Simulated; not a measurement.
Two runs on PbF₄

The geometry is COD entry 1528583, unchecked; take it as a test cell.

First run: DFT, PBE, PAW with the program's default frozen-core files, scalar-relativistic.

Command: `dft run input.yaml --threads 2 --pin off --max-ram 6144MiB --backend cpu --events-out ev --progress --plain --runs-dir out` The run took 24 s on 2 threads of Intel(R) Xeon(R) Platinum 8488C (Sapphire Rapids), with other jobs on the host, peak memory 0.51 GiB.

```yaml
crystal:
  lattice:
    - [-2.1235, 2.1235, 4.015]
    - [2.1235, -2.1235, 4.015]
    - [2.1235, 2.1235, -4.015]
  atoms:
    - { symbol: Pb, position: [0.0, 0.0, 0.0] }
    - { symbol: F, position: [0.245, 0.245, 0.0] }
    - { symbol: F, position: [0.755, 0.755, 0.0] }
    - { symbol: F, position: [0.5, 0.0, 0.5] }
    - { symbol: F, position: [0.0, 0.5, 0.5] }
kpoints:
  mp_grid: { grid: [7, 7, 7] }
  band_path:
    path:
      - [0.0, 0.0, 0.0]
      - [0.0, 0.0, 0.5]
      - [0.25, 0.25, 0.25]
      - [0.0, 0.5, 0.0]
      - [0.0, 0.0, 0.0]
      - [0.5, 0.5, -0.5]
      - [0.319931596, 0.680068404, -0.319931596]
      - [-0.319931596, 0.319931596, 0.319931596]
      - [0.0, 0.0, 0.0]
    npoints: 14
scf:
  occupations: { method: fermi_dirac, width: 0.01 }
hamiltonian:
  xc: pbe
  pseudopotentials: { kind: paw }
output:
  forces: true
  stress: true
  eigenvalues: true
  efg: { contact_densities: true }
  populations: true
  bader: true
  dos: { projected: true, de: 0.2, e_range: [-14, 8] }
  write_density: true
  write_potential: true
  elf: true
  volumetric_format: npy
```

Result: converged; pressure 7.53 GPa; largest force 0.549 eV/Å; gap on the k mesh 2.23 eV (the mesh can miss the band edges); 6 SCF iterations.

No spin–orbit coupling, which matters for the heavy atoms here.

The input is then changed:

```diff
@@ -26,4 +26,6 @@
 scf:
   occupations: { method: fermi_dirac, width: 0.01 }
+  initial_density: { chi_scale: 0.0 }
+  mixing: { algorithm: msr1, beta: 0.3, ndim: 2 }
 hamiltonian:
   xc: pbe
@@ -35,9 +37,5 @@
   efg: { contact_densities: true }
   populations: true
-  bader: true
-  dos: { projected: true, de: 0.2, e_range: [-14, 8] }
-  write_density: true
-  write_potential: true
-  elf: true
-  volumetric_format: npy
+basis:
+  ecutwfc: "600 eV"
```

**Question.** Predict the outcome of the changed run.

**Answer.** It converged; energy at zero smearing -4.6 meV/atom from the first run; pressure 7.56 GPa; largest force 0.546 eV/Å; gap on the k mesh 2.23 eV (the mesh can miss the band edges); 15 SCF iterations.

The results part of its log:

```
SCF 1 converged in 15 iterations: F = -15137.801555 eV  dr2 = 1.14e-8
  greatest PAW one-centre occupation: 0.988 electrons in one spin orbital (limit 2), on the Pb atom at site 0 (counted from 0), in its partial waves of l = 2
NSCF: frozen V_eff on 113 k-points
SCF converged after 15 iterations
Free energy (F): -15137.801555 eV
Harris-Foulkes:  -15137.801555 eV  (|F-HF|=6.75e-9)
Internal energy: -15137.801555 eV  (E = F + TS)
E sigma→0 (E₀):  -15137.801555 eV
Fermi energy:    2.990594 eV
--- Per-component energies (eV) ---
  E_band       = -265.563807
  E_kinetic    = 1115.691073
  E_local      = -3672.093256  (includes V_loc(G=0)·N_el)
  E_nonlocal   = 651.338246
  E_hartree    = 1397.137590
  E_xc         = -532.597531
  E_vxc        = -532.889734  (∫ρ·V_xc dr)
  E_paw        = -11222.501948  (= ΣΔE_a)
  E_vpaw       = -621.885823  (= ΣTr[D̂ρ^β])
  E_aug_tail   = 0.001700  (compensation charges beyond the density's cutoff)
  E_ewald      = -2874.777428
  E_smearing   = -0.000000  (= −TS)
  E_closure    = 0.000000  (closes the sum)
  Σ components = -15137.801555   (vs F -15137.801555, Δ=0.00e0)
--- Forces (eV/Å), atoms counted from 1 ---
  atom   1  Pb    -0.00000000     0.00000000    -0.00000000
  atom   2  F      0.00000000     0.00000000     0.54624629
  atom   3  F      0.00000000    -0.00000000    -0.54624629
  atom   4  F      0.00000000     0.00000000    -0.00000000
  atom   5  F      0.00000000     0.00000000     0.00000000
  max |Σ_I F_I| component: 2.43e-29 eV/Å
--- Stress (GPa, compression-positive) ---
        7.860070       0.000000       0.000000
        0.000000       7.860070       0.000000
       -0.000000      -0.000000       6.947639
  P = ⅓ Tr σ = 7.5559 GPa (75.559 kbar)
--- PAW observables at the nuclei: V_zz in 10²¹ V/m², potentials from the cell's mean, atoms counted from 1 ---
  atom   1  Pb V_zz =   -41.330114   η = 0.0000   by run symmetry: allowed
            electrostatic potential = -17473.597407 V   contact ρ = 16531276.077001 e/Å³
  atom   2  F  V_zz =   +22.664760   η = 0.0000   by run symmetry: allowed
            electrostatic potential = -737.692512 V   contact ρ = 3130.022237 e/Å³
  atom   3  F  V_zz =   +22.664760   η = 0.0000   by run symmetry: allowed
            electrostatic potential = -737.692512 V   contact ρ = 3130.022237 e/Å³
  atom   4  F  V_zz =   +18.615014   η = 0.0591   by run symmetry: allowed
            electrostatic potential = -737.195565 V   contact ρ = 3128.180897 e/Å³
  atom   5  F  V_zz =   +18.615014   η = 0.0591   by run symmetry: allowed
            electrostatic potential = -737.195565 V   contact ρ = 3128.180897 e/Å³
--- Band table (eV; the first three rows and the last of 40) ---
  k-point 0: bands = ["-19.2484", "-19.0074", "-18.6403", "-17.8912", "-12.0775", "-12.0775", "-12.0696", "-11.3262", "-11.2352", "-2.2927", "-2.2927", "-1.8118", "-1.3040", "0.5030", "0.5030", "0.5540", "0.9800", "0.9800", "1.0167", "1.6497", "1.6497", "4.0956", "13.1151", "14.1984", "14.1984", "15.2566"]
  k-point 1: bands = ["-19.1626", "-18.9555", "-18.6254", "-17.9117", "-12.0853", "-12.0835", "-12.0815", "-11.5280", "-11.4177", "-3.6936", "-1.7627", "-1.1789", "-0.3693", "0.3477", "0.3724", "0.6007", "0.9755", "1.1372", "1.1709", "1.3889", "1.6563", "4.5681", "13.0185", "13.5340", "14.5004", "14.7491"]
  k-point 2: bands = ["-18.9534", "-18.8309", "-18.5972", "-17.9571", "-12.1273", "-12.1155", "-12.1025", "-12.0906", "-11.6454", "-4.8918", "-0.8667", "-0.5432", "0.0763", "0.1120", "0.6232", "0.8330", "0.8595", "1.1134", "1.4077", "1.5067", "1.6589", "5.8144", "12.0826", "12.4088", "13.6901", "15.4386"]
  k-point 39: bands = ["-19.1351", "-18.9802", "-18.5160", "-18.1083", "-12.0755", "-12.0731", "-12.0659", "-11.4680", "-11.3044", "-3.2359", "-2.3935", "-1.2318", "-0.4404", "0.1614", "0.3854", "0.5073", "0.6831", "1.1060", "1.1500", "1.7389", "1.7791", "5.0518", "12.1085", "13.5506", "14.4379", "15.3678"]
--- Löwdin populations: 5 sites ---
  site symbol       q [e]
     0     Pb     12.0247
     1      F      7.4245
     2      F      7.4245
     3      F      7.4636
     4      F      7.4636
  spilling = 0.004742 (of n_electrons = 42.000000)
```
